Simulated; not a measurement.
Property card for ScAl

Level of theory: DFT PBEsol, scalar-relativistic, plane waves, PAW.

Plane waves to 420 eV, a k mesh through Γ of 12×12×12 on the computed 2-atom cell and Gaussian smearing (0.10 eV); no spin polarisation.

The structure is relaxed at this level of theory with its symmetry kept. Whether it is the stable form of this composition wasn't checked.

```xyz
2
Lattice="3.3444 0.0000 0.0000 0.0000 3.3444 0.0000 0.0000 0.0000 3.3444" Properties=species:S:1:pos:R:3 pbc="T T T"
Sc    1.6722    1.6722    1.6722
Al    0.0000    0.0000    0.0000
```

```json
{
 "Space group": "Pm-3m (No. 221)",
 "Volume per atom": "18.70 Å³",
 "Formation energy from the elements' standard states (uncorrected)": "-0.465 eV/atom",
 "Kohn–Sham band gap": "none (metal)",
 "Density of states at the Fermi level": "0.76 states/eV per cell",
 "Löwdin character within 0.5 eV of the Fermi level": "Sc 3d 76 %, Al 3p 12 %",
 "Bulk modulus": "82 GPa",
 "Its pressure derivative": "4.6",
 "Bader charges (e)": "Sc (1 in the cell) 1.09, Al (1 in the cell) -1.09"
}
```

Time and hardware: 11 of the runs behind this took 0.42 to 13 s of wall time each (median 2.1 s), on 1 to 4 threads of Arm Neoverse V2 or Intel Xeon Platinum 8488C (Sapphire Rapids), where recorded. Some hosts were shared, and the program was a development build.
